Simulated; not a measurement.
**TlSbTe$_{2}$: parities and Z2 indices — the program, plane waves and PAW**

Space group R-3m (No. 166), 4 atoms in the cell of the first input below: a = 8.137 Å, b = 8.137 Å, c = 8.137 Å, α = 31.65°, β = 31.65°, γ = 31.65°.

The structure is a measured one, not always of the ambient phase, with its volume kept and shape and atoms relaxed (pressure 1.9 GPa with this functional, without spin–orbit coupling). Functional: PBE.

Input:

```yaml
crystal:
  lattice:
    - [2.2189538892, 1.2811136253, 7.722547486]
    - [-2.2189538892, 1.2811136253, 7.722547486]
    - [0.0, -2.5622272505, 7.722547486]
  atoms:
    - { symbol: Tl, position: [0.0, 0.0, 0.0] }
    - { symbol: Sb, position: [0.5, 0.5, 0.5] }
    - { symbol: Te, position: [0.2407813759, 0.2407813759, 0.2407813759] }
    - { symbol: Te, position: [0.7592186241, 0.7592186241, 0.7592186241] }
basis:
  ecutwfc: 420
  ecutrho_ratio: 4
kpoints:
  mp_grid: { grid: [6, 6, 6] }
hamiltonian:
  xc: pbe
scf:
  occupations: { method: gaussian, width: 0.05 }
output:
  forces: true
  stress: true
  eigenvalues: true
  populations: true
  topological_invariants: true
magnetization:
  noncollinear: true
  spin_orbit: true
```

```bash
dft run input.yaml --threads 8 --pin off --max-ram 15360MiB --backend cpu --events-out ev --progress --plain --runs-dir out
```

Time: 2.8 min on 8 threads of Arm Neoverse V2 (shared host), peak memory 2.8 GiB.

Without spin–orbit coupling the gap on a 10×10×10 mesh is 0.02 eV. With it, in a separate run (self-consistent on 8×8×8, bands on 12×12×12), a gap of 0.16 eV parts the filled from the empty bands (a gap on a mesh is an upper bound, as the edges may lie between its points, so gaps on unlike meshes don't measure the coupling's effect alone). The indices are those of the lowest 60 bands, and their direct separation from the next band is open.

Odd-parity bands among them at the eight time-reversal-invariant momenta (inversion centre at 0.000 0.000 0.000):

```csv
k,odd bands
0.0 0.0 0.0,20
0.0 0.0 0.5,30
0.0 0.5 0.0,30
0.0 0.5 0.5,18
0.5 0.0 0.0,30
0.5 0.0 0.5,18
0.5 0.5 0.0,18
0.5 0.5 0.5,30
```

Q: What are the Z2 indices by the rule of Fu and Kane?

A: Each Kramers pair counts once, so δ = (−1)^(odd bands / 2): +, −, −, −, −, −, −, −. The product of all eight gives ν0, the products over the planes k_i = 1/2 the weak indices: (1;000). The Wilson-loop planes give (1;000).

Q: The cell is scaled in volume by 0.96 and 1.05 with the atoms carried along. Do the indices change?

A: No.

| volume ratio | pressure with spin–orbit coupling (GPa) | smallest direct separation sampled (eV) | at k | separation | Z2 |
| --- | --- | --- | --- | --- | --- |
| 0.96 | 3.7 | 0.150 | 0.00 -0.50 -0.50 | open | (1;000) |
| 1.00 | 1.7 | 0.227 | 0.00 0.00 0.00 | open | (1;000) |
| 1.05 | -0.3 | 0.142 | 0.00 0.00 0.00 | open | (1;000) |

Caveats: atoms feel forces of up to 0.12 eV/Å at volume ratio 1.05; atoms feel forces of up to 0.23 eV/Å at volume ratio 0.96; semilocal functionals can invert narrow gaps falsely; the direct separation is only 0.142 eV at k = (0.00, 0.00, 0.00) and volume ratio 1.05, so the functional's gap error may put the bands on the wrong side of an inversion.

The indices describe a strong topological insulator: Γ alone has a parity product opposite to that of the other seven momenta, which points to a band inversion there. This matches the accepted picture of the thallium-based chalcogenides, in which spin-orbit coupling pushes cation p states below Te p states of opposite parity at Γ. An odd number of Dirac cones is then required on any surface that preserves time reversal.

The strong index survives both volume changes, but the smallest separation moves. On expansion it stays at Γ and shrinks, probably because weaker p-p overlap narrows the bands and reduces the inversion. On compression it shifts to a zone-boundary point with two equivalents by threefold symmetry. A further parity exchange there would occur at all three together and remove the strong index, so the phase may be bounded on both sides. Without parities from the calculation lacking spin-orbit coupling, the results don't establish that the coupling itself causes the inversion.
